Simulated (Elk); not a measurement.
Crystal: GaN.

```
Ga N
1.0
     0.00000    2.25350    2.25350
     2.25350    0.00000    2.25350
     2.25350    2.25350    0.00000
Ga N
1 1
Direct
  0.00000 0.00000 0.00000
  0.25000 0.25000 0.25000
```

The cell is a database's computed one.

Base run:

| Quantity | Value |
| --- | --- |
| Program | Elk 11.2.3 (patched build) |
| Functional | PBEsol |
| Potentials or basis | APW+lo |
| rgkmax | 8 |
| k mesh | 10 × 10 × 10 |
| Occupations | fermi-dirac, width 0.05 eV |
| Spin | no spin polarisation |

Its results: band gap on the k mesh 1.67 eV, direct.

Question: The run is repeated on the same cell with these changes: functional from PBEsol to LDA. What comes out?

Answer: Band gap on the k mesh 1.73 eV, direct.

Not every run made on this cell is shown here.

Of two timed runs behind this (inputs of 2 atoms), the shorter needed 35 s of wall time and the longer 70 s, on 2 to 4 threads of Arm Neoverse N1 or Intel Xeon at 2.5 GHz (Skylake/Cascade Lake). The hosts were shared with other jobs.
